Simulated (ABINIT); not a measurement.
SnAu (Yuanjiangite):

```
Au Sn
1.0
     4.31400    0.00000    0.00000
    -2.15700    3.73603    0.00000
     0.00000    0.00000    5.51200
Au Sn
2 2
Direct
  0.00000 0.00000 0.50000
  0.00000 0.00000 0.00000
  0.66667 0.33333 0.75000
  0.33333 0.66667 0.25000
```

| Property | Result |
| --- | --- |
| Program | ABINIT 10.8.3 (patched build) |
| Task | single point |
| Functional | PBE |
| Potentials or basis | JTH PAW PBE v2.0 |
| Cutoff | 599 eV |
| k mesh | 7 × 7 × 5 |
| Occupations | fermi-dirac, width 0.05 eV |
| Spin | no spin polarisation |

On this cell: pressure 6.6 GPa; largest force under 0.003 eV/Å; band gap on the k mesh none (metal or under the smearing width).

The same run follows on a disturbed copy (atoms moved at random, drawn with an rms of 0.05 Å):

```
CELL_PARAMETERS angstrom
4.31400 0.00000 0.00000
-2.15700 3.73603 0.00000
0.00000 0.00000 5.51200
ATOMIC_POSITIONS crystal
Au 0.99946 0.00419 0.50192
Au 0.00633 0.00263 0.99302
Sn 0.65308 0.32338 0.74895
Sn 0.33270 0.66819 0.25574
```

**Question.** What does the disturbed cell give?

**Answer.** The energy (extrapolated to zero smearing) moves by +8.0 meV/atom; pressure 6.8 GPa; largest force 0.699 eV/Å; band gap on the k mesh none (metal or under the smearing width).

Forces on the atoms (eV/Å):
```
Au  -0.125 -0.167 -0.509
Au  -0.209 -0.166  0.646
Sn   0.292  0.311  0.030
Sn   0.042  0.022 -0.167
```

Stress tensor (GPa, compression positive):
```
 6.67  0.46 -0.03
 0.46  5.59 -0.04
-0.03 -0.04  8.12
```

Timing: of two timed runs behind this (PBE single point; inputs of 4 atoms), the shorter took 4 min of wall time and the longer 30 min, on one thread of Arm Neoverse V1. Launch command: `abinit run.abi > log 2>&1`. The hosts were shared with other jobs, which can slow a run.
